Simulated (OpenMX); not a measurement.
Crystal: YN.

```
CELL_PARAMETERS angstrom
3.74483 0.00000 0.00000
1.87241 3.24312 0.00000
1.87241 1.08104 3.05764
ATOMIC_POSITIONS crystal
Y 0.00000 0.00000 0.00000
N 0.25000 0.25000 0.25000
```

The cell comes from a database or a generator and needn't be the stable form of this composition.

Base run:

```yaml
Program: OpenMX 3.8.5
Functional: PBE
Dispersion: D3(BJ)
Potentials_or_basis: OpenMX 2013 PBE set, Y8.0-s3p2d2, N6.0-s2p2d1, grid cutoff 400 Ry
k_mesh: 7 × 7 × 7
Occupations: fermi-dirac, width 0.05 eV
Spin: no spin polarisation
```

Its results: band gap on the k mesh 2.27 eV, indirect (least direct gap 2.28 eV); pressure -2.6 GPa.

Problem. After a change of settings the same cell gave: band gap on the k mesh 2.27 eV, indirect (least direct gap 2.28 eV); pressure -0.3 GPa. Which change was it?
A. dispersion from D3(BJ) to none
B. dispersion from D3(BJ) to D4
C. dispersion from D3(BJ) to D3

Solution. A.

Dispersion adds attraction, which lowers the pressure at fixed volume and, as a term added to the energy, leaves the levels alone.

Caveats: an odd mesh through Γ misses points on the zone boundary, where band edges often lie; the basis of atomic orbitals isn't converged, which shifts pressures, moduli and gaps.

Wall times with 2 atoms in the input: PBE+D3(BJ) single point, 59 s; PBE+D4 single point, 59 s; PBE single point, 60 s; PBE+D3 single point, 60 s. They ran on one thread of Arm Neoverse V2. Each time covers all that its run computed. The hosts were shared with other jobs, which can slow a run.
